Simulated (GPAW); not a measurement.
Crystal: NiO2.

```
Ni O
1.0
     2.79878    0.00000    0.00000
    -1.39939    2.42382    0.00000
     0.00000    0.00000    4.61827
Ni O
1 2
Direct
  0.00000 0.00000 0.50000
  0.33333 0.66667 0.29396
  0.66667 0.33333 0.70604
```

The cell comes from a database or a generator and needn't be the stable form of this composition.

Base run:

- Program: GPAW 26.7.0
- Functional: PBE
- Potentials or basis: GPAW PAW data sets (gpaw-data 1.2.1)
- Cutoff: 800 eV
- Basis: pw
- k mesh: 7 × 7 × 4
- Occupations: fermi-dirac, width 0.05 eV
- Spin: collinear spin, ferromagnetic start
- Starting moments: [1.0, 0.0, 0.0] μB

Its results: band gap on the k mesh 1.00 eV, indirect (least direct gap 1.30 eV); pressure 6.9 GPa; net moment 0.00 μB per cell; largest force 0.261 eV/Å.

Q: The run is repeated on the same cell with these changes: functional from PBE to LDA; potentials or basis from GPAW PAW data sets (gpaw-data 1.2.1) to the program's PAW data sets (release 1.2.1) made for this functional. What comes out?

A: Band gap on the k mesh 0.86 eV, indirect (least direct gap 1.17 eV); pressure -9.4 GPa; net moment 0.00 μB per cell; largest force 0.734 eV/Å.

Caveats: the stock nickel data set gives pressures a few GPa off other programs; the run has no moments, though such compounds are often magnetic; a magnetic state may lie lower.

A k mesh can miss the band edges.

Wall times with 3 atoms in the input: PBE band structure, 2.2 min; LDA band structure, 2.2 min. They ran on one thread of Intel Xeon at 2.7 GHz. This isn't a like-for-like benchmark. The hosts were shared with other jobs.
